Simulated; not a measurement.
Relax this structure to zero stress and force, keeping its symmetry:

```xyz
6
Lattice="0.0000 3.8182 3.8182 3.8182 0.0000 3.8182 3.8182 3.8182 0.0000" Properties=species:S:1:pos:R:3 pbc="T T T"
Zr    0.0000    0.0000    0.0000
Hf    5.7273    5.7273    5.7273
W     2.8638    2.8638    2.8638
W     2.8638    4.7727    4.7727
W     4.7727    4.7727    2.8638
W     4.7727    2.8638    4.7727
```

The calculation used DFT PBE+D3(BJ), scalar-relativistic, plane waves, PAW.

Cutoff 420 eV; k points 8×8×8 on the computed 6-atom cell (Γ-centred); Gaussian smearing, width 0.10 eV; no spin polarisation.

Task: What does it relax to?

Result: The volume falls by 0.46 Å³/atom to 18.10 Å³/atom, and the energy falls by 7.7 meV/atom. Final structure:
```cif
data_structure
_symmetry_space_group_name_H-M 'F-43m'
_symmetry_Int_Tables_number 216
_cell_length_a 7.5735
_cell_length_b 7.5735
_cell_length_c 7.5735
_cell_angle_alpha 90.000
_cell_angle_beta 90.000
_cell_angle_gamma 90.000
_cell_volume 434.40
loop_
_atom_site_label
_atom_site_type_symbol
_atom_site_symmetry_multiplicity
_atom_site_Wyckoff_symbol
_atom_site_fract_x
_atom_site_fract_y
_atom_site_fract_z
_atom_site_occupancy
Zr1 Zr 4 a 0.00000 0.00000 0.00000 1
Hf1 Hf 4 c 0.25000 0.25000 0.25000 1
W1 W 16 e 0.37501 0.12499 0.87501 1
```

Spin–orbit coupling is left out, which can shift energies with elements as heavy as these.

Cost: 1 run of about 1.5 core-minutes, on Arm Neoverse V2 (shared hosts).